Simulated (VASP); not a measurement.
The system is EuZn2P2.

```
Eu Zn P
1.0
     4.06419    0.00000    0.00000
    -2.03209    3.51969    0.00000
     0.00000    0.00000    6.91073
Eu Zn P
1 2 2
Direct
  0.00000 0.00000 0.00000
  0.33333 0.66667 0.63406
  0.66667 0.33333 0.36594
  0.33333 0.66667 0.27023
  0.66667 0.33333 0.72977
```

The cell is a database's computed one.

- Program: VASP 6.6.1
- Task: single point
- Functional: PBEsol
- Potentials or basis: VASP PAW PBE potentials, release 64 (Eu, Zn, P)
- Cutoff: 520 eV
- k mesh: 8 × 8 × 4
- Occupations: fermi-dirac, width 0.05 eV
- Spin: collinear spin, ferromagnetic start
- Starting moments: [7.0, 0.0, 0.0, 0.0, 0.0] μB

On this cell: pressure -3.2 GPa; largest force 0.164 eV/Å; net moment 6.99 μB per cell; site moments Eu +6.56; Zn +0.01; P -0.03 μB; band gap on the k mesh none (metal or under the smearing width).

The same run follows on a disturbed copy (atoms moved at random, drawn with an rms of 0.05 Å):

```
Eu Zn P
1.0
     4.06419    0.00000    0.00000
    -2.03209    3.51969    0.00000
     0.00000    0.00000    6.91073
Eu Zn P
1 2 2
Direct
  0.99415 0.99966 0.00126
  0.33382 0.66413 0.62819
  0.65768 0.33289 0.36414
  0.32828 0.66601 0.27013
  0.66382 0.31719 0.72741
```

Problem. What does the disturbed cell give?

Solution. The energy (extrapolated to zero smearing) moves by +3.8 meV/atom; pressure -3.0 GPa; largest force 0.393 eV/Å; net moment 6.99 μB per cell; site moments Eu +6.56; Zn +0.01; P -0.03 μB; band gap on the k mesh none (metal or under the smearing width).

Forces on the atoms (eV/Å):
```
Eu   0.073 -0.076 -0.147
Zn   0.031 -0.210  0.210
Zn   0.086  0.000  0.007
P   -0.067 -0.016 -0.288
P   -0.123  0.303  0.217
```

Stress tensor (GPa, compression positive):
```
-2.99 -0.06  0.17
-0.06 -2.59  0.02
 0.17  0.02 -3.47
```

Caveats: the PAW data sets were made with another functional, which shifts forces and pressure a little; spin-orbit coupling is left out, which moves the levels of the heavy elements; a cell with one magnetic atom can't hold antiferromagnetic order, which such compounds often take; without U or exact exchange the f levels are misplaced, which can close gaps and shift moments and volumes.

Run times: of two timed runs behind this (PBEsol single point; inputs of 5 atoms), the shorter took 3 min of wall time and the longer 11 min, on 2 MPI ranks of Intel Xeon Platinum 8488C (Sapphire Rapids). Launch command: `mpirun -np 2 vasp_std > vasp.out`. The hosts were shared, so the times are rough.
